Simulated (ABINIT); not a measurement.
## YN: single point with revPBE

YN:

```
Y N
1.0
     0.00000    2.64799    2.64799
     2.64799    0.00000    2.64799
     2.64799    2.64799    0.00000
Y N
1 1
Direct
  0.00000 0.00000 0.00000
  0.25000 0.25000 0.25000
```

The cell comes from a database or a generator and needn't be the stable form of this composition.

| Quantity | Value |
| --- | --- |
| Program | ABINIT 10.8.3 (patched build) |
| Task | single point |
| Functional | revPBE |
| Potentials or basis | JTH PAW PBE v2.0 |
| Cutoff | 844 eV |
| k mesh | 9 × 9 × 9 |
| Occupations | fermi-dirac, width 0.05 eV |
| Spin | no spin polarisation |
| Fine-grid cutoff | 1442.2 eV |

```yaml
Pressure: 0.5 GPa
Band_gap_on_the_k_mesh: 2.17 eV, indirect (least direct gap 2.39 eV)
Valence_electrons_inside_the_program's_atomic_spheres: Y 8.13; N 2.49
```

Levels at points of the mesh, in eV from the valence-band top:
| k point | band 5 | band 6 | band 7 | band 8 | band 9 | band 10 | band 11 | band 12 |
| --- | --- | --- | --- | --- | --- | --- | --- | --- |
| (0.00, 0.00, 0.00) | -11.80 | -1.44 | -1.44 | -1.44 | 2.17 | 5.50 | 5.50 | 8.58 |

It took 29 s on 1 thread of Arm Neoverse V2, with other jobs on the host, peak memory 0.13 GiB.

Caveat: the PAW data sets were made with another functional, which shifts forces and pressure a little; an odd mesh through Γ misses points on the zone boundary, where band edges often lie.
